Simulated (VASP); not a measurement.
# WS2 (P6_3/mmc) in VASP: notebook

One crystal, WS2, is run at these levels: PBE, PBE+D3(BJ); tasks: relaxation of cell and atoms.

Everything below comes from runs of VASP 6.6.1. Logs are shortened: lines on timing, memory, paths and dates and some standing lists are left out, and cuts for length are marked.

## 1. Starting point

Symmetry: P6_3/mmc, No. 194, hexagonal system. The conventional cell has a = 3.180 Å, b = 3.180 Å, c = 12.500 Å, α = 90.00°, β = 90.00°, γ = 120.00°. Around W (site symmetry -6m2) lie 6 S at 2.41 Å. S (site symmetry 3m) is surrounded by 3 W at 2.41 Å.

## 2. Relaxation of cell and atoms, PBE

Contents of INCAR:

```
PREC     = Accurate       # precision mode
ENCUT    = 600            # plane-wave cutoff, eV
EDIFF    = 1E-6           # SCF threshold, eV
ISMEAR   = 0              # smearing method
SIGMA    = 0.03           # smearing width, eV
LREAL    = False          # projectors in reciprocal space
LASPH    = True           # aspherical terms in the spheres
NELM     = 80             # most SCF steps
ALGO     = Normal         # electronic algorithm
ISIF     = 3              # what is computed and relaxed
LWAVE    = False          # write WAVECAR
LCHARG   = False          # write CHGCAR
GGA      = PE             # functional
IBRION   = 2              # ionic algorithm
NSW      = 90             # ionic steps
EDIFFG   = -0.01          # ionic threshold
KPAR     = 2
```

Contents of KPOINTS:

```
Automatic mesh
0
Gamma
  12 12 3
```

Contents of POSCAR:

```
WS2
1.0
    3.1800000000      0.0000000000      0.0000000000
   -1.5900000000      2.7539607800      0.0000000000
    0.0000000000      0.0000000000     12.5000000000
W S
2 4
Direct
    0.3333333300      0.6666666700      0.2500000000
    0.6666666700      0.3333333300      0.7500000000
    0.3333333300      0.6666666700      0.6250000000
    0.6666666700      0.3333333300      0.1250000000
    0.3333333300      0.6666666700      0.8750000000
    0.6666666700      0.3333333300      0.3750000000
```

Potentials or basis: VASP PAW PBE potentials, release 64 (W_sv, S).

The run is started by

```console
$ cat potpaw_PBE.64/W_sv/POTCAR potpaw_PBE.64/S/POTCAR > POTCAR
$ mpirun -np 2 vasp_std > vasp.out
```

OUTCAR:

```text
PREC = Accurate
   ENCUT = 600
   EDIFF = 1E-6
   ISMEAR = 0
   LREAL = False
   LASPH = True
   NELM = 80
   ISIF = 3
   GGA = PE
   IBRION = 2
   NSW = 90
   EDIFFG = -0.01

 ion  position               nearest neighbor table
   1  0.333  0.667  0.250-   4 2.41   6 2.41   4 2.41   6 2.41   4 2.41   6 2.41
   2  0.667  0.333  0.750-   3 2.41   5 2.41   3 2.41   5 2.41   3 2.41   5 2.41
   3  0.333  0.667  0.625-   2 2.41   2 2.41   2 2.41
   4  0.667  0.333  0.125-   1 2.41   1 2.41   1 2.41
   5  0.333  0.667  0.875-   2 2.41   2 2.41   2 2.41
   6  0.667  0.333  0.375-   1 2.41   1 2.41   1 2.41

  LATTYP: Found a hexagonal cell.
 ALAT       =     3.1800000000
 C/A-ratio  =     3.9308176101

  Lattice vectors:

 A1 = (   3.1800000000,   0.0000000000,   0.0000000000)
 A2 = (  -1.5900000000,   2.7539607800,   0.0000000000)
 A3 = (   0.0000000000,   0.0000000000,  12.5000000000)

Analysis of symmetry for initial positions (statically):
=====================================================================
 Subroutine PRICEL returns:
 Original cell was already a primitive cell.

 Routine SETGRP: Setting up the symmetry group for a
 hexagonal supercell.

 Subroutine GETGRP returns: Found 24 space group operations
 (whereof 12 operations were pure point group operations)
 out of a pool of 24 trial point group operations.

The static configuration has the point symmetry D_3d.
 The point group associated with its full space group is D_6h.

Analysis of symmetry for dynamics (positions and initial velocities):
=====================================================================
 Subroutine PRICEL returns:
 Original cell was already a primitive cell.

 Routine SETGRP: Setting up the symmetry group for a
 hexagonal supercell.

 Subroutine GETGRP returns: Found 24 space group operations
 (whereof 12 operations were pure point group operations)
 out of a pool of 24 trial point group operations.

The dynamic configuration has the point symmetry D_3d.
 The point group associated with its full space group is D_6h.

 Subroutine INISYM returns: Found 24 space group operations
 (whereof 12 operations are pure point group operations),
 and found     1 'primitive' translations

----------------------------------------------------------------------------------------

                                     Primitive cell

  volume of cell :     109.4699

  direct lattice vectors                    reciprocal lattice vectors
     3.180000000  0.000000000  0.000000000     0.314465409  0.181556689  0.000000000
    -1.590000000  2.753960780  0.000000000     0.000000000  0.363113377  0.000000000
     0.000000000  0.000000000 12.500000000     0.000000000  0.000000000  0.080000000

  length of vectors
     3.180000000  3.179999997 12.500000000     0.363113377  0.363113377  0.080000000

  position of ions in fractional coordinates (direct lattice)
     0.333333330  0.666666670  0.250000000
     0.666666670  0.333333330  0.750000000
     0.333333330  0.666666670  0.625000000
     0.666666670  0.333333330  0.125000000
     0.333333330  0.666666670  0.875000000
     0.666666670  0.333333330  0.375000000

  ion indices of the primitive-cell ions
   primitive index   ion index
                 1           1
                 2           2
                 3           3
                 4           4
                 5           5
                 6           6

----------------------------------------------------------------------------------------

 KPOINTS: Automatic mesh

Automatic generation of k-mesh.
 Grid dimensions read from file:
 generate k-points for:   12   12    3

 Generating k-lattice:

  Cartesian coordinates                     Fractional coordinates (reciprocal lattice)
     0.026205451  0.015129724  0.000000000     0.083333333  0.000000000  0.000000000
     0.000000000  0.030259448  0.000000000     0.000000000  0.083333333  0.000000000
     0.000000000  0.000000000  0.026666667     0.000000000  0.000000000  0.333333333

  Length of vectors
     0.030259448  0.030259448  0.026666667

  Shift w.r.t. Gamma in fractional coordinates (k-lattice)
     0.000000000  0.000000000  0.000000000

 Subroutine IBZKPT returns following result:
 ===========================================

 Found     38 irreducible k-points:

 Following reciprocal coordinates:
            Coordinates               Weight
  0.000000  0.000000  0.000000      1.000000
  0.083333 -0.000000  0.000000      6.000000
  0.166667 -0.000000  0.000000      6.000000
  0.250000 -0.000000  0.000000      6.000000
  0.333333 -0.000000  0.000000      6.000000
  0.416667 -0.000000  0.000000      6.000000
[... 16 lines left out ...]
  0.250000 -0.000000  0.333333     12.000000
  0.333333 -0.000000  0.333333     12.000000
 [... further k-points ...]
   k-points           NKPTS =     38   k-points in BZ     NKDIM =     38   number of bands    NBANDS=     31
   number of dos      NEDOS =    301   number of ions     NIONS =      6
   total plane-waves  NPLWV =  78400
   dimension x,y,z NGX =    28 NGY =   28 NGZ =  100
   dimension x,y,z NGXF=    56 NGYF=   56 NGZF=  200
   ions per type =               2   4
   NGX,Y,Z   is equivalent  to a cutoff of  14.64, 14.64, 13.30 a.u.
   NGXF,Y,Z  is equivalent  to a cutoff of  29.28, 29.28, 26.60 a.u.
 SYSTEM =  unknown system
   PREC   = accura    normal or accurate (medium, high low for compatibility)
   ISTART =      0    job   : 0-new  1-cont  2-samecut
   ICHARG =      2    charge: 1-file 2-atom 10-const
   ISPIN  =      1    spin polarized calculation?
   LNONCOLLINEAR =      F non collinear calculations
   LSORBIT =      F    spin-orbit coupling
   LASPH  =      T    aspherical Exc in radial PAW
   ENCUT  =  600.0 eV  44.10 Ry    6.64 a.u.   6.35  6.35 24.97*2*pi/ulx,y,z
   NELM   =     80;   NELMIN=  2; NELMDL= -5     # of ELM steps
   EDIFF  = 0.1E-05   stopping-criterion for ELM
   LREAL  =      F    real-space projection
   EDIFFG = -.1E-01   stopping-criterion for IOM
   NSW    =     90    number of steps for IOM
   IBRION =      2    ionic relax: 0-MD 1-quasi-New 2-CG
   NFREE  =      1    steps in history (QN), initial steepest desc. (CG)
   ISIF   =      3    stress and relaxation
   ISYM   =      2    0-nonsym 1-usesym 2-fastsym
   POTIM  = 0.5000    time-step for ionic-motion
   TEBEG  =    0.0;   TEEND  =   0.0 temperature during run
   PSTRESS=    0.0 pullay stress
   NELECT =      52.0000    total number of electrons
   NUPDOWN=      -1.0000    fix difference up-down
   EMIN   =  10.00;   EMAX   =-10.00  energy-range for DOS
   EFERMI =   0.00;   METHOD = LEGACY
   ISMEAR =     0;   SIGMA  =   0.03  broadening in eV -4-tet -1-fermi 0-gaus
   EFERMI_NEDOS =   21; number of points for ismear=-14 and -15
   IALGO  =     38    algorithm
   IMIX   =      4    mixing-type and parameters
     AMIX     =   0.40;   BMIX     =  1.00
     AMIX_MAG =   1.60;   BMIX_MAG =  1.00
  volume/ion in A,a.u.               =      18.24       123.12
  Fermi-wavevector in a.u.,A,eV,Ry     =   1.277353  2.413847 22.199689  1.631631
  Thomas-Fermi vector in A             =   2.409958
   LORBIT       =      0    0 simple, 1 ext, 2 COOP (PROOUT), +10 PAW based schemes
   GGA     = PE    functional components
   LHFCALC =     F    Hartree Fock is set to
   AEXX    =    0.0000 exact exchange contribution
   IVDW    =     0    specifies the selected vdW correction
   LEPSILON=     F    determine dielectric tensor
   LRPA    =     F    only Hartree local field effects (RPA)
 conjugate gradient relaxation of ions
 non-spin polarized calculation
 Gauss-broadening in eV      SIGMA  =   0.03
  energy-cutoff  :      600.00
  volume of cell :      109.47
 maximum number of plane-waves:      3677
 NGX is ok and might be reduce to    28
   NGX = 13   NGY = 13   NGZ = 49

--------------------------------------- Ionic step        1  -------------------------------------------

 number of electron      51.9999998 magnetization

 Free energy of the ion-electron system (eV)
  ---------------------------------------------------
  ext. energy  EPLUGINS =         0.00000000
  ---------------------------------------------------
  free energy    TOTEN  =       -47.28280785 eV

  energy without entropy =      -47.28280785  energy(sigma->0) =      -47.28280785

------------------------ aborting loop because EDIFF is reached ----------------------------------------

  FORCE on cell =-STRESS in cart. coord.  units (eV):
  Direction    XX          YY          ZZ          XY          YZ          ZX
  --------------------------------------------------------------------------------------
  -------------------------------------------------------------------------------------
  Total        1.1411571      1.1411571      2.3932149      0.0000000      0.0000000      0.0000000
  in kB       16.7017169     16.7017169     35.0265532      0.0000000      0.0000000      0.0000000
  external PRESSURE =      22.8099957 kB  Pullay stress =       0.0000000 kB
[... 101 lines left out ...]
  FREE ENERGIE OF THE ION-ELECTRON SYSTEM (eV)
  ---------------------------------------------------
  free  energy   TOTEN  =       -47.2944687432 eV

  energy  without entropy=      -47.2944687432  energy(sigma->0) =      -47.29446874

 E-fermi :   5.9300     XC(G=0): -10.0597

 val. band max:        5.6241641532   @ k =   0.0000   0.0000   0.0000
 cond. band min:       7.1450609542   @ k =   0.1667   0.1667   0.0000
 fundamental gap:      1.5208968010
 Fermi energy:         5.9300040236

 k-point     1 :       0.0000    0.0000    0.0000
  band No.  band energies     occupation
      1     -68.6416      2.00000
      2     -68.6416      2.00000
      3     -32.8850      2.00000
      4     -32.8849      2.00000
      5     -32.7207      2.00000
      6     -32.7207      2.00000
[... 805 lines left out ...]
     30       8.0601      0.00000
     31       8.9826      0.00000

 [... further k-points ...]

[... ionic steps 4 to 10 ...]

--------------------------------------- Ionic step       11  -------------------------------------------

 number of electron      51.9999987 magnetization

------------------------ aborting loop because EDIFF is reached ----------------------------------------
[... 75 lines left out ...]
--------------------------------------- Ionic step       13  -------------------------------------------

 number of electron      51.9999990 magnetization

 Free energy of the ion-electron system (eV)
  ---------------------------------------------------
  ext. energy  EPLUGINS =         0.00000000
  ---------------------------------------------------
  free energy    TOTEN  =       -47.35876604 eV

  energy without entropy =      -47.35876604  energy(sigma->0) =      -47.35876604

 E-fermi :   5.6161     XC(G=0):  -9.8908

 val. band max:        5.3557307942   @ k =   0.0000   0.0000   0.0000
 cond. band min:       6.8901886391   @ k =   0.3333   0.3333   0.0000
 fundamental gap:      1.5344578449
 Fermi energy:         5.6161197467

 k-point     1 :       0.0000    0.0000    0.0000
  band No.  band energies     occupation
      1     -68.9614      2.00000
      2     -68.9614      2.00000
      3     -33.1888      2.00000
      4     -33.1888      2.00000
      5     -33.0459      2.00000
      6     -33.0459      2.00000
[... 805 lines left out ...]
     30       7.7576      0.00000
     31       8.6541      0.00000

 [... further k-points ...]
[... 5 lines left out ...]
  --------------------------------------------------------------------------------------
  -------------------------------------------------------------------------------------
  Total       -0.0365135     -0.0365135      0.0464164      0.0000000      0.0000000      0.0000000
  in kB       -0.4721120     -0.4721120      0.6001540      0.0000000      0.0000000      0.0000000
  external PRESSURE =      -0.1146900 kB  Pullay stress =       0.0000000 kB
[... 21 lines left out ...]
  FREE ENERGIE OF THE ION-ELECTRON SYSTEM (eV)
  ---------------------------------------------------
  free  energy   TOTEN  =       -47.3587660428 eV

  energy  without entropy=      -47.3587660428  energy(sigma->0) =      -47.35876604

 reached required accuracy - stopping structural energy minimisation
```

Run time: 5.1 min. Hardware: 2 MPI ranks of Intel Xeon 6975P-C (Granite Rapids), shared host; peak memory 0.35 GiB.

What came out:

- Free energy: -47.3588 eV
- Relaxed volume: 20.65 Å³/atom
- Relaxed cell: a = 3.189 Å, b = 3.189 Å, c = 14.073 Å, α = 90.00°, β = 90.00°, γ = 120.00°
- Space group after relaxing (to 0.05 Å): P6_3/mmc (No. 194)
- Energy gained by relaxing: 12.7 meV/atom
- Ionic steps: 13
- Pressure after relaxing: 0.0 GPa
- Largest force after relaxing: 0.004 eV/Å
- Band gap on the k mesh: 1.53 eV, indirect (least direct gap 1.79 eV)

Forces on the atoms (eV/Å):
```
W    0.000  0.000  0.000
W    0.000  0.000  0.000
S    0.000  0.000  0.004
S    0.000  0.000  0.004
S    0.000  0.000 -0.004
S    0.000  0.000 -0.004
```

The path:
```csv
step,energy change (eV),largest force (eV/Å),pressure (GPa),volume (Å³)
1,0.0000,0.1311,2.28,109.47
2,0.0319,0.7272,-4.02,113.63
3,-0.0117,0.1739,0.00,110.87
4,-0.0178,0.1672,0.03,111.29
5,-0.0333,0.1432,0.14,112.55
6,-0.0533,0.0862,0.50,115.05
7,-0.0632,0.0831,1.73,119.98
8,-0.0666,0.0384,1.34,120.60
9,-0.0721,0.0915,0.23,122.49
10,-0.0725,0.1296,-0.08,123.05
11,-0.0737,0.1054,-0.07,123.22
12,-0.0758,0.0322,-0.03,123.72
13,-0.0760,0.0042,-0.01,123.91
```

Final structure:
```
W S
1.0
     3.18860    0.00000    0.00000
    -1.59430    2.76141    0.00000
     0.00000    0.00000   14.07311
W S
2 4
Cartesian
  0.0000 1.8409 3.5183
  1.5943 0.9205 10.5548
  0.0000 1.8409 8.9840
  1.5943 0.9205 1.9475
  0.0000 1.8409 12.1256
  1.5943 0.9205 5.0891
```

Levels at points of the mesh, in eV from the valence-band top:
```csv
k point,band 22,band 23,band 24,band 25,band 26,band 27,band 28,band 29,band 30,band 31
"(0.00, 0.00, 0.00)",-1.90,-1.89,-1.89,-0.58,0.00,2.59,2.59,2.59,2.59,2.73
"(0.50, 0.00, 0.00)",-2.40,-1.57,-1.54,-1.22,-1.19,2.55,2.56,2.95,3.05,3.59
```

Caveat: spin-orbit coupling is left out, which moves the levels of the heavy elements; an odd mesh through Γ misses points on the zone boundary, where band edges often lie; this functional lacks dispersion, which binds the layers, so the pressure and a relaxed spacing across them are unreliable; the volume moved by +13 % from the deposited cell, more than functionals usually miss.

## 3. Relaxation of cell and atoms, PBE

This run uses another cell than the first one, of 20.65 Å³/atom, 1.132 times its volume.

Edit INCAR of step 2 so:

```diff
@@ -2,3 +2,3 @@
 ENCUT    = 600            # plane-wave cutoff, eV
-EDIFF    = 1E-6           # SCF threshold, eV
+EDIFF    = 1E-7           # SCF threshold, eV
 ISMEAR   = 0              # smearing method
@@ -15,3 +15,3 @@
 NSW      = 90             # ionic steps
-EDIFFG   = -0.01          # ionic threshold
+EDIFFG   = -0.005         # ionic threshold
 KPAR     = 2
```

KPOINTS is that of step 2.

Contents of POSCAR:

```
WS2                                     
1.0
    3.1885959273      0.0000000000      0.0000000000
   -1.5942979636      2.7614050714      0.0000000000
   -0.0000000000      0.0000000000     14.0731052365
  W               S             
     2     4
Direct
     0.3333333300000021    0.6666666699999979    0.2500000000000000
     0.6666666699999979    0.3333333300000021    0.7500000000000000
     0.3333333300000021    0.6666666699999979    0.6383814384044788
     0.6666666699999979    0.3333333300000021    0.1383814384044789
     0.3333333300000021    0.6666666699999979    0.8616185615955212
     0.6666666699999979    0.3333333300000021    0.3616185615955211
```

Potentials or basis: VASP PAW PBE potentials, release 64 (W_sv, S).

The run is started by

```console
$ cat potpaw_PBE.64/W_sv/POTCAR potpaw_PBE.64/S/POTCAR > POTCAR
$ mpirun -np 2 vasp_std > vasp.out
```

It took 11 min on 2 MPI ranks of Intel Xeon 6975P-C (Granite Rapids), shared host; peak memory 0.38 GiB.

Results (log left out):

```yaml
Free_energy: -47.3646 eV
Relaxed_volume: 21.30 Å³/atom
Relaxed_cell: a = 3.188 Å, b = 3.188 Å, c = 14.519 Å, α = 90.00°, β = 90.00°, γ = 120.00°
Space_group_after_relaxing_to_0.05_Å: P6_3/mmc (No. 194)
Energy_gained_by_relaxing: 0.3 meV/atom
Ionic_steps: 29
Pressure_after_relaxing: 0.0 GPa
Band_gap_on_the_k_mesh: 1.60 eV, indirect (least direct gap 1.79 eV)
```

Forces on the atoms (eV/Å):
```
W    0.000  0.000  0.000
W    0.000  0.000  0.000
S    0.000  0.000 -0.002
S    0.000  0.000 -0.002
S    0.000  0.000  0.002
S    0.000  0.000  0.002
```

Step by step:
| step | energy change (eV) | largest force (eV/Å) | pressure (GPa) | volume (Å³) |
| --- | --- | --- | --- | --- |
| 1 | 0.0000 | 0.0046 | 0.01 | 123.91 |
| 2 | 0.0000 | 0.0152 | 0.00 | 123.94 |
| 3 | -0.0001 | 0.0223 | -0.01 | 123.95 |
| 4 | -0.0001 | 0.0189 | 0.02 | 123.96 |
| 5 | -0.0001 | 0.0090 | 0.11 | 123.98 |
| 6 | -0.0002 | 0.0092 | 0.10 | 124.01 |
| 7 | -0.0002 | 0.0103 | 0.08 | 124.12 |
| 8 | -0.0004 | 0.0123 | 0.02 | 124.32 |
| 9 | -0.0006 | 0.0162 | -0.08 | 124.74 |
| 10 | -0.0007 | 0.0231 | -0.28 | 125.58 |
| 11 | -0.0007 | 0.0205 | -0.21 | 125.29 |
| 12 | -0.0007 | 0.0190 | -0.20 | 125.33 |
| 13 | -0.0008 | 0.0160 | -0.19 | 125.39 |
| 14 | -0.0009 | 0.0101 | -0.17 | 125.52 |
| 15 | -0.0010 | 0.0021 | -0.12 | 125.77 |
| 16 | -0.0011 | 0.0271 | -0.03 | 126.29 |
| 17 | -0.0012 | 0.0233 | -0.01 | 126.42 |
| 18 | -0.0016 | 0.0130 | 0.03 | 126.83 |
| 19 | -0.0017 | 0.0061 | 0.13 | 127.65 |
| 20 | -0.0017 | 0.0020 | 0.09 | 127.32 |
| 21 | -0.0018 | 0.0128 | -0.01 | 127.53 |
| 22 | -0.0018 | 0.0143 | -0.02 | 127.55 |
| 23 | -0.0018 | 0.0100 | -0.02 | 127.66 |
| 24 | -0.0018 | 0.0070 | -0.03 | 127.73 |
| 25 | -0.0018 | 0.0007 | -0.04 | 127.89 |
| 26 | -0.0018 | 0.0038 | -0.04 | 127.81 |
| 27 | -0.0018 | 0.0057 | 0.03 | 127.79 |
| 28 | -0.0018 | 0.0035 | 0.01 | 127.80 |
| 29 | -0.0018 | 0.0023 | 0.01 | 127.80 |

Final structure:
```xyz
6
Lattice="3.1881 0.0000 0.0000 -1.5941 2.7610 0.0000 0.0000 0.0000 14.5187" Properties=species:S:1:pos:R:3 pbc="T T T"
W     0.0000    1.8407    3.6297
W     1.5941    0.9203   10.8890
S     0.0000    1.8407    9.3182
S     1.5941    0.9203    2.0588
S     0.0000    1.8407   12.4599
S     1.5941    0.9203    5.2005
```

Levels at points of the mesh, in eV from the valence-band top:
```tsv
k point	band 23	band 24	band 25	band 26	band 27	band 28	band 29	band 30
(0.00, 0.00, 0.00)	-1.83	-1.83	-0.48	0.00	2.66	2.66	2.66	2.66
(0.50, 0.00, 0.00)	-1.50	-1.48	-1.15	-1.13	2.62	2.62	3.03	3.10
```

Caveat: spin-orbit coupling is left out, which moves the levels of the heavy elements; an odd mesh through Γ misses points on the zone boundary, where band edges often lie; this functional lacks dispersion, which binds the layers, so the pressure and a relaxed spacing across them are unreliable.

(Continued in part 2 of 3.)
